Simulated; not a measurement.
## GaAs: energy along a strain

GaAs, F-43m, a = 5.654 Å (as given, not relaxed at this level: 0.5 GPa). The program: r2SCAN, PAW, 500 eV, Γ-centred 8×8×8 mesh on 2 atoms, Gaussian smearing 0.05 eV; no spin polarisation. Cell vectors (Å): 0.000 2.827 2.827; 2.827 0.000 2.827; 2.827 2.827 0.000. The cell is strained by x per cent times the pattern (0 0 0 0 1 0) in the order xx yy zz yz xz xy (engineering shears), with fractional coordinates held. y is the free energy over the start, V0 = 22.590 Å³/atom. Symmetry makes y even in x. Points with a strain past 8.5 % were computed too (4) and aren't used here.

```tsv
x (%)	y (meV/atom)
-7.50	32.07
0.00	0.00
1.87	?
3.75	7.98
5.62	17.96
```

**Question.** Fit y = c2 x² + c4 x⁴ to the other rows, get the stiffness along the pattern, and predict the missing energy.

**Answer.** Least squares on the rows shown. y = 0.56666 x² + 6.1745×10⁻⁵ x⁴. The clamped-ion stiffness p·C·p = 2 × 5.667 eV × 160.2 / 22.590 Å³ = 80 GPa, which is C55 in these axes (C44 of the cubic crystal) (second derivative at the start, which stands under stress). At x = 1.87 the fit asked for gives 1.98 meV/atom. The run gave 1.98 meV/atom, the same to the digits shown.

Run times: 9 of the runs behind this (r2SCAN single point; inputs of 2 atoms) took 7.4 to 21 s of wall time each (median 8.3 s), on one thread of AMD EPYC (Zen 3) or Intel Xeon 6975P-C (Granite Rapids). The hosts were shared, so the times are rough. The program was a development build.
